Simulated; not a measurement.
Input

```yaml
crystal:
  lattice:
    - [-2.2755, 2.2755, 2.2755]
    - [2.2755, -2.2755, 2.2755]
    - [2.2755, 2.2755, -2.2755]
  atoms:
    - { symbol: Eu, position: [0.0, 0.0, 0.0], spin: 7.0 }
hamiltonian:
  xc: revpbe
  pseudopotentials:
    kind: paw
    paw:
      Eu: "pseudopotentials/Eu.paw"
basis:
  ecutwfc: 420
  fft_grid_basis: typed
kpoints:
  mp_grid: { grid: [10, 10, 10], shift: [0, 0, 0] }
magnetization:
  spin_polarized: true
scf:
  occupations: { method: fermi_dirac, width: 0.05 }
relax:
  max_steps: 60
  f_tol: 0.01
  cell: {}
```

Output

```
Engine: dft, x86_64-unknown-linux-gnu
Pseudopotentials: kind: paw
Pseudopotential: Eu, paw, valence charge 17, recommended cutoff 420 eV (normal) 
Functional definition: revPBE
  parameter kappa = 1.245
  parameter beta = 0.06672455060314922
  exchange = pbe_x(kappa = kappa, mu = beta*pi^2/3)
  correlation = pbe_c(beta = beta)
Crystal: 1 atoms, lattice volume = 47.129 Å³
Basis set: ecut = 420 eV, 935 PW (Γ), exchange–correlation on 54×54×54 points (8 copies of the dense FFT grid, shifted against one another)
Bands: 16, of which v1, the nominal top of the filled ones, is band 9 counted from 1 (8 counted from 0)
Symmetry: 48 space group operations
Space group: Im-3m (ITA 229), of the structure as read, at distance tolerance 3.6e-5 Å
Magnetic group: BNS 229.140 (UNI 1642), of the structure as read, at distance tolerance 3.6e-5 Å
k-points: 47 of 1000
Non-local potential: Eu, projectors of the file, l = 0: 3, l = 1: 2, l = 2: 2, l = 3: 3
PAW form: soft (Blöchl's): semilocal exchange-correlation on the pseudo side does not see the compensation charge
PAW frozen core: Eu, regenerated for the run's functional, and the local potential with it (the file was generated under x = pbe(κ = 0.804, μ = 0.2195149727645171), c = pbe(β = 0.06672455060314922))
PAW one-centre angular grid: Eu, 590 points (default); XC on 64 Gauss nodes
Initial density: superposition of atomic densities (chi_scale 0.1, normalization cell)
Starting moments: Σ|m| = 7 μB on 1 of 1 site
Initial wavefunctions: pseudopotential atomic-orbital guess
Functional: x = revpbe(κ = 1.245, μ = 0.2195149727645171), c = pbe(β = 0.06672455060314922)
iter 1 solved again at ethr=2.21e-3 eV; its pass at ethr=3.10e-3 eV (dr2=3.76e-1 eV) is discarded
SCF iter   1: F=—  HF=-8773.051554 eV  |F-HF|=—  |Δ(HF+E_count)|=         —  Δρ=4.71e-2 (↑4.71e-2 ↓1.86e-2)  dr2=3.79e-1  dr2_m=4.40e-1  M=7.208 μB ∫|m|=7.208 μB  β_m=0.30  ethr=2.21e-3  ⟨swp⟩=1.0  Hψ=8843  notcnv=0
Mixer restart at iter 1: flushing history
spin=Collinear: Kerker preconditioning applied to the charge; magnetization (m = ρ↑ − ρ↓) channel mixes plain (no charge-response kernel on spin).
SCF iter   2: F=—  HF=-8773.404834 eV  |F-HF|=—  |Δ(HF+E_count)|=   3.53e-1  Δρ=2.94e-2 (↑2.94e-2 ↓1.30e-2)  dr2=1.28e-1  dr2_m=1.85e-1  M=7.208 μB ∫|m|=7.208 μB  β_m=0.47  ethr=2.21e-3  ⟨swp⟩=3.1  Hψ=2956  notcnv=0
SCF iter   3: F=—  HF=-8773.861651 eV  |F-HF|=—  |Δ(HF+E_count)|=   4.57e-1  Δρ=1.67e-2 (↑1.67e-2 ↓4.11e-3)  dr2=7.86e-2  dr2_m=4.30e-2  M=7.283 μB ∫|m|=7.283 μB  β_m=0.71  ethr=7.52e-4  ⟨swp⟩=2.8  Hψ=3530  notcnv=0
...
SCF iter   5: F=—  HF=-8774.209907 eV  |F-HF|=—  |Δ(HF+E_count)|=   2.32e-8  Δρ=2.76e-6 (↑2.76e-6 ↓7.35e-7)  dr2=2.93e-9  dr2_m=6.34e-10  M=7.421 μB ∫|m|=7.421 μB  β_m=0.88  ethr=3.56e-11  ⟨swp⟩=2.1  Hψ=2184  notcnv=0
SCF iter   6: F=—  HF=-8774.209907 eV  |F-HF|=—  |Δ(HF+E_count)|=   1.01e-8  Δρ=1.99e-6 (↑1.99e-6 ↓1.35e-7)  dr2=1.62e-9  dr2_m=4.03e-10  M=7.421 μB ∫|m|=7.421 μB  β_m=0.94  ethr=1.72e-11  ⟨swp⟩=2.1  Hψ=2235  notcnv=0
SCF iter   7: F=—  HF=-8774.209907 eV  |F-HF|=—  |Δ(HF+E_count)|=   3.60e-9  Δρ=1.21e-6 (↑1.21e-6 ↓5.65e-8)  dr2=6.47e-10  dr2_m=1.51e-10  M=7.421 μB ∫|m|=7.421 μB  β_m=0.97  ethr=9.53e-12  ⟨swp⟩=2.1  Hψ=2242  notcnv=0
SCF iter   8: F=—  HF=-8774.209907 eV  |F-HF|=—  |Δ(HF+E_count)|=   1.14e-9  Δρ=7.02e-8 (↑7.02e-8 ↓4.48e-8)  dr2=2.47e-12  dr2_m=6.98e-13  M=7.421 μB ∫|m|=7.421 μB  β_m=0.99  ethr=3.81e-12  ⟨swp⟩=2.0  Hψ=2327  notcnv=0
SCF iter   9: F=-8774.209907 eV  HF=-8774.209907 eV  |F-HF|=1.82e-12  |Δ(HF+E_count)|=  5.46e-12  Δρ=3.09e-8 (↑3.09e-8 ↓1.43e-8)  dr2=3.83e-13  dr2_m=1.38e-13  M=7.421 μB ∫|m|=7.421 μB  ethr=1.00e-12  ⟨swp⟩=4.5  Hψ=5802  notcnv=0
SCF 4 converged in 9 iterations: F = -8774.209907 eV  dr2 = 3.83e-13
relax step   4: F+E_penalty+E_count = -8774.20990680 eV  Δ(F+E_penalty+E_count) = +8.079e-4 eV  max|allowed force component| = 0.000e0 eV/Å  Δτ_max = 0.0000 Å  P = +0.005 GPa  Ω = 45.289 Å³  stress off target by 5.03e-3 GPa  SCF on the basis re-selected at this cell (its energy is not comparable with the rows above)  (9 SCF iters)
basis re-selected at this cell: Δ(F+E_penalty+E_count) = +8.079e-4 eV, ΔP = -0.004 GPa vs the last step (what re-selecting the basis moved, of the pressure what is left beyond the Pulay correction that the steps carried, after the strain that the cell walked since its last selection, with what the two solves' SCF thresholds leave and, on support functions, any second-order correction that the steps lacked; it is no measure of the basis error at this ecutwfc). This SCF's stress stands 5.03e-3 GPa from its target on what of the cell is left free (relax.cell.stress_tol is 5.00e-2 GPa) and its largest allowed force component is 0.00e0 eV/Å (relax.f_tol is 1.00e-2 eV/Å): within both
SCF converged after 9 iterations
Magnetization: 7.4213 μB (12.2106 up, 4.7894 down)
Absolute magnetization: 7.4213 μB (∫|ρ↑−ρ↓|, with the PAW one-centre terms)
Spin contamination: 0.0041 ħ² per cell (⟨S²⟩ above its minimum at these occupations)
Per-site moments (μB) at R_I (Å): [(7.104380902703147, 1.604332914397805)]
Free energy (F): -8774.209907 eV
Harris-Foulkes:  -8774.209907 eV  (|F-HF|=1.82e-12)
Internal energy: -8774.196610 eV  (E = F + TS)
E sigma→0 (E₀):  -8774.203259 eV
Entropy (-TS):   -0.013297 eV (-13.297 meV/atom)
Fermi energy:    8.490631 eV
--- Per-component energies (eV) ---
  E_band       = -57.782563
  E_kinetic    = 349.453155
  E_local      = -2220.989485  (includes V_loc(G=0)·N_el)
  E_nonlocal   = 474.465661
  E_hartree    = 881.671843
  E_xc         = -176.426451
  E_vxc        = -201.276730  (∫ρ·V_xc dr)
  E_paw        = -6396.155574  (= ΣΔE_a)
  E_vpaw       = -222.778881  (= ΣTr[D̂ρ^β])
  E_aug_tail   = -0.000000  (compensation charges beyond the density's cutoff)
  E_ewald      = -1686.124557
  E_core_change = -0.091203  (= ΣΔE_core)
  E_smearing   = -0.013297  (= −TS)
  E_closure    = -0.000000  (closes the sum)
  Σ components = -8774.209907   (vs F -8774.209907, Δ=0.00e0)
--- Forces (eV/Å), atoms counted from 1 ---
  atom   1  Eu     0.00000000    -0.00000000    -0.00000000
  max |Σ_I F_I| component: 6.57e-31 eV/Å
--- Stress (GPa, compression-positive) ---
        0.005025       0.000000       0.000000
        0.000000       0.005025      -0.000000
        0.000000       0.000000       0.005025
  P = ⅓ Tr σ = 0.0050 GPa (0.050 kbar)
--- Relaxed structure (3 steps of the walk, 3 accepted, 1 SCFs on fresh bases) ---
  F+E_penalty+E_count = -8774.20990680 eV   max|allowed force component| = 0.000e0 eV/Å   (the final SCF, on the basis selected at the relaxed cell)
  cell:  # Å, volume = 45.2887 Å³
    - [-2.2454837333269078, 2.2454837333269078, 2.2454837333269078]
    - [2.2454837333269078, -2.2454837333269078, 2.2454837333269078]
    - [2.2454837333269078, 2.2454837333269078, -2.2454837333269078]
  atoms:
    - { symbol: Eu, position: [0.0, 0.0, 0.0] }
```

With an open f shell the SCF can settle in more than one state.

The revPBE relaxation behind this took 4.1 s of wall time on 4 threads (processor not recorded). The program was a development build.
